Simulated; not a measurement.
# Hf (Im-3m): notebook

Runs on Hf. Level: PBEsol. Tasks: single point, equation of state.

Everything below comes from runs of the program. Logs are shortened: lines on timing, memory, paths and dates and some standing lists are left out, and cuts for length are marked.

## Step 1: The structure

It takes space group Im-3m (No. 229, cubic). The conventional cell has a = 3.610 Å, b = 3.610 Å, c = 3.610 Å, α = 90.00°, β = 90.00°, γ = 90.00°. Around Hf (site symmetry m-3m) lie 8 Hf at 3.13 Å.

This isn't the form of Hf at room conditions, which is hcp.

## Step 2: Single point, PBEsol, 22.11 Å³/atom (volume scaled by 0.94)

Contents of input.yaml:

```yaml
crystal:
  lattice:
    - [-1.7681529262, 1.7681529262, 1.7681529262]
    - [1.7681529262, -1.7681529262, 1.7681529262]
    - [1.7681529262, 1.7681529262, -1.7681529262]
  atoms:
    - { symbol: Hf, position: [0.0, 0.0, 0.0] }
kpoints:
  mp_grid: { grid: [10, 10, 10] }
scf:
  occupations: { method: fermi_dirac, width: 0.05 }
hamiltonian:
  xc: pbesol
  pseudopotentials: { kind: all_electron, lapw: { basis_error: 0.001 } }
output:
  forces: true
  stress: true
  eigenvalues: true
```

Potentials or basis: all-electron LAPW, scalar-relativistic.

The run is started by

```
$ dft run input.yaml --threads 1 --pin off --max-ram 3072MiB --backend cpu --events-out ev --progress --plain --runs-dir out
```

Output:

```text
Warning: RAYON_NUM_THREADS=1 ignored (pool sized by the plan → 1); use --threads N
LAPW: plane waves up to 7.689 Å⁻¹, error target 1.0e-3 eV per atom; small_component_spin mean_spin; Hf in spheres of 1.531 Å, 36 of its electrons in bands, Dirac shells [] (how accurate: hamiltonian.pseudopotentials.lapw.basis_error, Limitations)
Engine: dft, x86_64-unknown-linux-gnu
Pseudopotentials: kind: all_electron
Pseudopotential: Hf, LAPW, valence charge 36, lapw/all_electron/scalar/gaussian/Hf, Koelling and Harmon's equation, gaussian nucleus
Functional definition: PBEsol
  exchange = pbesol_x
  correlation = pbesol_c
Crystal: 1 atoms, lattice volume = 22.112 Å³
Basis set: ecut = 225.25416197887048 eV, 177 PW (Γ), exchange–correlation at level 2
Bands: 22, of which v1, the nominal top of the filled ones, is band 18 counted from 1 (17 counted from 0)
Symmetry: 48 space group operations
Space group: Im-3m (ITA 229), of the structure as read, at distance tolerance 2.8e-5 Å
k-points: 47 of 1000
Non-local potential: Hf, projectors of the file, none
Initial density: superposition of atomic densities (chi_scale 0.1, normalization cell)
Initial wavefunctions: plane waves of lowest kinetic energy (no species holds an atomic orbital)
Functional: x = pbesol(κ = 0.804, μ = 0.12345679012345678), c = pbesol(β = 0.046)
iter 1 solved again at ethr=2.01e-4 eV; its pass at ethr=1.00e-1 eV (dr2=7.25e-2 eV) is discarded
SCF iter   1: F=—  HF=-410126.876625 eV  |F-HF|=—  |Δ(HF+E_count)|=         —  Δρ=1.95e-2  dr2=7.29e-2  ethr=2.01e-4  ⟨swp⟩=2.8  Hψ=6581  notcnv=0
preconditioner: auto → Kerker (q_TF=auto, 2.959 Å⁻¹)  [metal: Δε(μ)=0.049 eV  Ē_g=17.854 eV  σ=0.050 eV  W_gap=0.24  n_scr=12 (ndim 8)  ℏωp=38.7 eV  f_vac=0.000  D(μ)=1.59/eV (n_scr^D=18)]
SCF iter   2: F=—  HF=-410126.785826 eV  |F-HF|=—  |Δ(HF+E_count)|=   9.08e-2  Δρ=1.05e-2  dr2=2.47e-2  ethr=2.01e-4  ⟨swp⟩=2.0  Hψ=3291  notcnv=0
SCF iter   3: F=—  HF=-410126.770569 eV  |F-HF|=—  |Δ(HF+E_count)|=   1.53e-2  Δρ=7.96e-3  dr2=1.52e-2  ethr=6.85e-5  ⟨swp⟩=2.0  Hψ=3117  notcnv=0
SCF iter   4: F=—  HF=-410126.764349 eV  |F-HF|=—  |Δ(HF+E_count)|=   6.22e-3  Δρ=4.34e-3  dr2=5.28e-3  ethr=4.23e-5  ⟨swp⟩=2.0  Hψ=3113  notcnv=0
iter 5 solved again at ethr=9.95e-7 eV; its pass at ethr=1.47e-5 eV (dr2=3.58e-4 eV) is discarded
SCF iter   5: F=—  HF=-410126.764628 eV  |F-HF|=—  |Δ(HF+E_count)|=   2.79e-4  Δρ=1.10e-3  dr2=3.58e-4  ethr=9.95e-7  ⟨swp⟩=2.0  Hψ=5168  notcnv=0
SCF iter   6: F=—  HF=-410126.764657 eV  |F-HF|=—  |Δ(HF+E_count)|=   2.93e-5  Δρ=3.05e-4  dr2=1.52e-5  ethr=9.94e-7  ⟨swp⟩=2.0  Hψ=3116  notcnv=0
SCF iter   7: F=—  HF=-410126.764656 eV  |F-HF|=—  |Δ(HF+E_count)|=   4.78e-7  Δρ=5.44e-5  dr2=5.03e-7  ethr=4.23e-8  ⟨swp⟩=2.0  Hψ=3116  notcnv=0
SCF iter   8: F=-410126.764656 eV  HF=-410126.764656 eV  |F-HF|=3.84e-9  |Δ(HF+E_count)|=   3.30e-8  Δρ=8.87e-6  dr2=9.44e-9  ethr=1.40e-9  ⟨swp⟩=2.0  Hψ=3116  notcnv=0
SCF 1 converged in 8 iterations: F = -410126.764656 eV  dr2 = 9.44e-9
SCF converged after 8 iterations
Free energy (F): -410126.764656 eV
Harris-Foulkes:  -410126.764656 eV  (|F-HF|=3.84e-9)
Internal energy: -410126.751212 eV  (E = F + TS)
E sigma→0 (E₀):  -410126.757934 eV
Entropy (-TS):   -0.013445 eV (-13.445 meV/atom)
Fermi energy:    19.982079 eV
--- Per-component energies (eV) ---
  E_band       = -1758.652802
  E_kinetic    = 456300.547985
  E_xc         = -8290.633851
  E_electrostatic = -858136.665345  (all electrons and nuclei)
  E_smearing   = -0.013445  (= −TS)
  E_closure    = 0.000000  (closes the sum)
  E_atoms      = -410119.037880  (free atoms, spherical and without spin; not in F)
  Σ components = -410126.764656   (vs F -410126.764656, Δ=0.00e0)
  Basis errors (estimates in eV, not in F): energy 2.3e-4 per atom: plane waves 2.2e-4 (1.2e-4 summed), levels above the bands 1.4e-65, relativity 3.9e-8, radial functions 8.2e-6, core shells 3.5e-7; eigenvalues (radial functions only) 9.1e-7; not estimated: angular momenta, meshes, grids; target (lapw.basis_error) 1.0e-3; muffin-tin radii Hf 1.531 Å
--- Forces (eV/Å), atoms counted from 1 ---
  atom   1  Hf    -0.00000000     0.00000000     0.00000000
  max |Σ_I F_I| component: 5.42e-31 eV/Å
--- Stress (GPa, compression-positive) ---
       -3.732596      -0.000000      -0.000000
       -0.000000      -3.732596      -0.000000
       -0.000000      -0.000000      -3.732596
  P = ⅓ Tr σ = -3.7326 GPa (-37.326 kbar)
--- Band table (eV; the first three rows and the last of 47) ---
  k-point 0: bands = ["-180.7488", "-180.7488", "-180.7477", "-180.7477", "-180.7477", "-41.5093", "-9.7621", "-9.7621", "-9.7621", "8.5196", "8.5196", "8.5196", "8.5949", "8.5949", "8.5949", "8.6269", "12.9029", "21.4803", "21.4803", "21.4803", "24.3085", "24.3085"]
  k-point 1: bands = ["-180.7488", "-180.7488", "-180.7477", "-180.7477", "-180.7477", "-41.5025", "-9.8496", "-9.7894", "-9.7625", "8.5219", "8.5248", "8.5249", "8.5899", "8.5929", "8.5931", "8.6202", "13.2736", "21.2280", "21.3675", "21.8532", "23.9473", "24.3106"]
  k-point 2: bands = ["-180.7488", "-180.7488", "-180.7477", "-180.7477", "-180.7477", "-41.4845", "-10.0725", "-9.8602", "-9.7635", "8.5268", "8.5387", "8.5391", "8.5780", "8.5818", "8.5896", "8.6101", "14.2792", "20.6436", "20.8531", "22.9353", "23.6974", "24.3792"]
  k-point 46: bands = ["-180.7488", "-180.7488", "-180.7477", "-180.7477", "-180.7477", "-41.3831", "-10.3627", "-10.3627", "-10.3627", "8.5024", "8.5524", "8.5524", "8.5524", "8.6042", "8.6042", "8.6042", "17.3502", "17.3502", "26.8298", "26.8298", "26.8298", "27.2912"]
```

Run time: 1.9 s. Hardware: 1 thread of AMD EPYC 9R45 (Zen 5), shared host; peak memory 0.28 GiB.

What came out:

```
Free energy            : -410126.7647 eV
Pressure               : -3.7 GPa
Band gap on the k mesh : none (metal or under the smearing width)
```

## Step 3: Single point, PBEsol, 22.58 Å³/atom (volume scaled by 0.96)

input.yaml, as its differences from that of step 2:

```diff
@@ -2,5 +2,5 @@
   lattice:
-    - [-1.7681529262, 1.7681529262, 1.7681529262]
-    - [1.7681529262, -1.7681529262, 1.7681529262]
-    - [1.7681529262, 1.7681529262, -1.7681529262]
+    - [-1.7806051177, 1.7806051177, 1.7806051177]
+    - [1.7806051177, -1.7806051177, 1.7806051177]
+    - [1.7806051177, 1.7806051177, -1.7806051177]
   atoms:
```

Potentials or basis: all-electron LAPW, scalar-relativistic.

The run is started by

```
$ dft run input.yaml --threads 1 --pin off --max-ram 3072MiB --backend cpu --events-out ev --progress --plain --runs-dir out
```

It took 1.9 s on 1 thread of AMD EPYC 9R45 (Zen 5), shared host; peak memory 0.28 GiB.

It converged, with:

* Free energy: -410126.7508 eV
* Pressure: -5.7 GPa
* Band gap on the k mesh: none (metal or under the smearing width)

## Step 4: Single point, PBEsol, 23.05 Å³/atom (volume scaled by 0.98)

input.yaml, as its differences from that of step 3:

```diff
@@ -2,5 +2,5 @@
   lattice:
-    - [-1.7806051177, 1.7806051177, 1.7806051177]
-    - [1.7806051177, -1.7806051177, 1.7806051177]
-    - [1.7806051177, 1.7806051177, -1.7806051177]
+    - [-1.792885541, 1.792885541, 1.792885541]
+    - [1.792885541, -1.792885541, 1.792885541]
+    - [1.792885541, 1.792885541, -1.792885541]
   atoms:
```

The run is started by

```
$ dft run input.yaml --threads 1 --pin off --max-ram 3072MiB --backend cpu --events-out ev --progress --plain --runs-dir out
```

It took 1.9 s on 1 thread of AMD EPYC 9R45 (Zen 5), shared host; peak memory 0.28 GiB.

Results (log left out):

- Free energy: -410126.7316 eV
- Pressure: -7.4 GPa
- Band gap on the k mesh: none (metal or under the smearing width)

## Step 5: Single point, PBEsol, 23.52 Å³/atom

input.yaml, as its differences from that of step 4:

```diff
@@ -2,5 +2,5 @@
   lattice:
-    - [-1.792885541, 1.792885541, 1.792885541]
-    - [1.792885541, -1.792885541, 1.792885541]
-    - [1.792885541, 1.792885541, -1.792885541]
+    - [-1.805, 1.805, 1.805]
+    - [1.805, -1.805, 1.805]
+    - [1.805, 1.805, -1.805]
   atoms:
```

The run is started by

```
$ dft run input.yaml --threads 1 --pin off --max-ram 3072MiB --backend cpu --events-out ev --progress --plain --runs-dir out
```

Wall time 1.9 s (1 thread of AMD EPYC 9R45 (Zen 5), shared host); peak memory 0.28 GiB.

The run converged. Its results:

- Free energy: -410126.7075 eV
- Pressure: -9.0 GPa
- Band gap on the k mesh: none (metal or under the smearing width)

## Step 6: Single point, PBEsol, 23.99 Å³/atom (volume scaled by 1.02)

input.yaml, as its differences from that of step 5:

```diff
@@ -2,5 +2,5 @@
   lattice:
-    - [-1.805, 1.805, 1.805]
-    - [1.805, -1.805, 1.805]
-    - [1.805, 1.805, -1.805]
+    - [-1.8169539908, 1.8169539908, 1.8169539908]
+    - [1.8169539908, -1.8169539908, 1.8169539908]
+    - [1.8169539908, 1.8169539908, -1.8169539908]
   atoms:
```

Potentials or basis: all-electron LAPW, scalar-relativistic.

The run is started by

```
$ dft run input.yaml --threads 1 --pin off --max-ram 3072MiB --backend cpu --events-out ev --progress --plain --runs-dir out
```

Wall time 1.9 s (1 thread of AMD EPYC 9R45 (Zen 5), shared host); peak memory 0.29 GiB.

Results (log left out):

| Item | Value |
| --- | --- |
| Free energy | -410126.6789 eV |
| Pressure | -10.4 GPa |
| Band gap on the k mesh | none (metal or under the smearing width) |

## Step 7: Single point, PBEsol, 24.46 Å³/atom (volume scaled by 1.04)

input.yaml, as its differences from that of step 6:

```diff
@@ -2,5 +2,5 @@
   lattice:
-    - [-1.8169539908, 1.8169539908, 1.8169539908]
-    - [1.8169539908, -1.8169539908, 1.8169539908]
-    - [1.8169539908, 1.8169539908, -1.8169539908]
+    - [-1.8287527239, 1.8287527239, 1.8287527239]
+    - [1.8287527239, -1.8287527239, 1.8287527239]
+    - [1.8287527239, 1.8287527239, -1.8287527239]
   atoms:
```

The run is started by

```
$ dft run input.yaml --threads 1 --pin off --max-ram 3072MiB --backend cpu --events-out ev --progress --plain --runs-dir out
```

Run time: 1.9 s. Hardware: 1 thread of AMD EPYC 9R45 (Zen 5), shared host; peak memory 0.28 GiB.

The run converged. Its results:

* Free energy: -410126.6463 eV
* Pressure: -11.7 GPa
* Band gap on the k mesh: none (metal or under the smearing width)

## Step 8: Single point, PBEsol, 24.93 Å³/atom (volume scaled by 1.06)

input.yaml, as its differences from that of step 7:

```diff
@@ -2,5 +2,5 @@
   lattice:
-    - [-1.8287527239, 1.8287527239, 1.8287527239]
-    - [1.8287527239, -1.8287527239, 1.8287527239]
-    - [1.8287527239, 1.8287527239, -1.8287527239]
+    - [-1.8404011445, 1.8404011445, 1.8404011445]
+    - [1.8404011445, -1.8404011445, 1.8404011445]
+    - [1.8404011445, 1.8404011445, -1.8404011445]
   atoms:
```

The run is started by

```
$ dft run input.yaml --threads 1 --pin off --max-ram 3072MiB --backend cpu --events-out ev --progress --plain --runs-dir out
```

Run time: 1.9 s. Hardware: 1 thread of AMD EPYC 9R45 (Zen 5), shared host; peak memory 0.28 GiB.

The run converged. Its results:

| Quantity | Value |
| --- | --- |
| Free energy | -410126.6101 eV |
| Pressure | -12.9 GPa |
| Band gap on the k mesh | none (metal or under the smearing width) |

## Step 9: Equation of state, PBEsol

Potentials or basis: all-electron LAPW, scalar-relativistic.

This step only gathers the single runs of the series.

What came out:

```yaml
Equilibrium_volume: "21.32 Å³/atom (rough: see the caveat)"
Bulk_modulus: 109 GPa (rough)
```

Energy against volume, from the lowest point:
| volume (Å³/atom) | energy (meV/atom) |
| --- | --- |
| 22.112 | 0.00 |
| 22.582 | 13.83 |
| 23.052 | 33.06 |
| 23.523 | 57.19 |
| 23.993 | 85.75 |
| 24.464 | 118.32 |
| 24.934 | 154.52 |

Caveat: the minimum lies near or beyond the end of the volumes run. The run has no spin-orbit coupling, so splittings on Hf are missing.
